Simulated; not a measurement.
Level of theory: DFT r2SCAN, scalar-relativistic, plane waves, PAW. Settings: cutoff 500 eV, Γ-centred meshes no coarser than 0.19 Å⁻¹ for metals and 0.3 Å⁻¹ for insulators (2π included), Gaussian smearing.

All energies are static (0 K, no zero-point motion). The comparison covers the computed candidates alone. The k mesh leaves about 4 meV/atom of noise in metals. Spin–orbit coupling is left out. No run is spin-polarised.

17 distinct structures were compared, and only named types are asked about.

(1) Which is lower for Au, the fcc or the bcc structure, and by how much?

(2) Which is lower for Au, the beta-tungsten (A15) or the simple hexagonal structure, and by how much?

(3) Which is lower for Au, the bcc or the samarium (9R) structure, and by how much?

Results:

(1) The fcc structure, by 20 meV/atom. It takes 17.5 Å³/atom against 17.6.

(2) The simple hexagonal structure, by 69 meV/atom. It takes 18.8 Å³/atom against 18.2.

(3) The samarium (9R) structure, by 12 meV/atom. It takes 17.6 Å³/atom against 17.6.

Run times: 31 of the runs behind this (r2SCAN cell relaxation) needed 9.1 s to 52 min of wall time each (median 91 s), on 1 to 8 threads of various AMD EPYC, Arm Neoverse and Intel Xeon processors (where recorded). Some hosts were shared, and the program was a development build.
